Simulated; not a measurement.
Runs of the program on Li4HN. Symmetry: I4_1/a, No. 88, tetragonal system. Conventional cell: a = 4.877 Å, b = 4.877 Å, c = 9.877 Å, α = 90.00°, β = 90.00°, γ = 90.00°. N (site symmetry -4) has 8 Li at 2.02 to 2.07 Å as nearest neighbours. Li (site symmetry 1) has 1 H at 1.95 Å and 2 N at 2.02 to 2.07 Å and 1 Li at 2.17 Å as nearest neighbours. H (site symmetry -4) is surrounded by 4 Li at 1.95 Å.

```csv
task,level,potentials or basis,spin,cell,k mesh,cutoff (eV),smearing,other keys,gap on the mesh (eV),pressure (GPa),moment (μB),largest force (eV/Å)
single point,LDA,JTH PAW,"non-collinear, random start",as given,8 × 8 × 8,1320,gaussian 0.1 eV,-,2.01,-3.7,0.00,(b)
single point,r2SCAN,NC,off,as given,8 × 8 × 8,1252,tetrahedron,-,2.50,(a),-,0.02
relaxation of cell and atoms,RPBE,built-in PAW earlier set,"collinear, antiferromagnetic start",relaxed,8 × 8 × 8,870,methfessel-paxton 0.05 eV,-,2.04,0.0,0.00,-
electrostatic potential,revPBE+D3(BJ)-ATM,built-in PAW,"collinear, antiferromagnetic start","atoms moved at random, drawn with an rms of 0.15 Å",5 × 5 × 6,800,methfessel-paxton 0.025 eV,scf.mixing.preconditioner = none; scf.algorithm = direct_min; …,1.67,-5.6,0.00,1.42
```

Estimate the missing entries.

(a) -1.1; (b) 0.05.

Caveats: the starting moments weren't kept (some runs); the PAW data sets come from PBE, with cores solved anew for the run's functional, which leaves a small shift of forces and pressure (some runs); the potentials were made for another functional, which shifts forces and pressure (some runs); with tetrahedron occupations forces and stress needn't match the slope of the energy (some runs); the plane-wave basis is chosen anew once the cell has moved, so the energies of steps on either side of that aren't comparable (some runs); odd divisions of the mesh miss points on the zone boundary, where band edges often lie, so the gap on the mesh can be too wide (some runs).

A k mesh can miss the band edges.

Timing: 4 timed runs behind this (inputs of 12 atoms) took 37 s to 4 min of wall time each, on 4 threads of Intel Xeon Platinum 8175M (Skylake/Cascade Lake). Among them: r2SCAN single point, 37 s; RPBE cell relaxation, 4 min; LDA single point, 4 min. Launch command: `dft run input.yaml --threads 4 --pin off --max-ram 10240MiB --backend cpu --events-out ev --progress --plain --runs-dir out`. This isn't a like-for-like benchmark. The hosts were shared, so the times are rough. The program was a development build.
